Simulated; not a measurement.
AlPt: strain and displacement

```
Al Pt
1.0
     3.09155    0.00000    0.00000
     0.00000    3.09155    0.00000
     0.00000    0.00000    3.09155
Al Pt
1 1
Direct
  0.00000 0.00000 0.00000
  0.50000 0.50000 0.50000
```

Atoms are numbered in the order listed.

Structure from Materials Project entry mp-10903 (possibly hypothetical), not relaxed further.

Spin polarisation is left out, and whether a magnetic state lies lower isn't shown here.

Spin–orbit coupling is left out, though it moves levels of the heavy atoms by tenths of an eV or more.

All numbers below come from an electronic-structure code, DFT, r2SCAN, all-electron LAPW, scalar-relativistic.

Sampling and basis: a Γ-centred 11×11×11 k mesh, Fermi–Dirac smearing of 0.03 eV, basis error target 1 meV/atom, no spin polarisation.

The unchanged cell is at -4.60 GPa.

In a metal, stresses and small energies carry noise from the k mesh.

x, y and z are the Cartesian axes of the cell as listed; fractional coordinates follow a strain, and an engineering shear is twice the off-diagonal strain component.

(1) One change gave: energy change +3 meV/atom; stress change (xx, yy, zz, yz, xz, xy) 0.23, 0.23, 0.14, 0.00, 0.00, 2.39 GPa, compression positive. Which change was it?
A. xy engineering shear strain of +1 %
B. xy engineering shear strain of -3 %
C. atom 2 (Pt) moved by (0.1200, 0.0000, 0.0000) Å

Results:

(1) B. For xy engineering shear strain of +1 %: energy change under 1 meV/atom; stress change (xx, yy, zz, yz, xz, xy) 0.02, 0.02, 0.01, 0.00, 0.00, -0.84 GPa, compression positive. For atom 2 (Pt) moved by (0.1200, 0.0000, 0.0000) Å: energy change +13 meV/atom; stress change (xx, yy, zz, yz, xz, xy) 0.60, 1.04, 1.04, 0.00, 0.00, 0.00 GPa, compression positive; change of the force on Pt2 (-0.447, 0.000, 0.000) eV/Å.

Time and hardware: 4 timed runs behind this (inputs of 2 atoms) took 29 to 61 s of wall time each, on one thread (processor not recorded). The program was a development build.
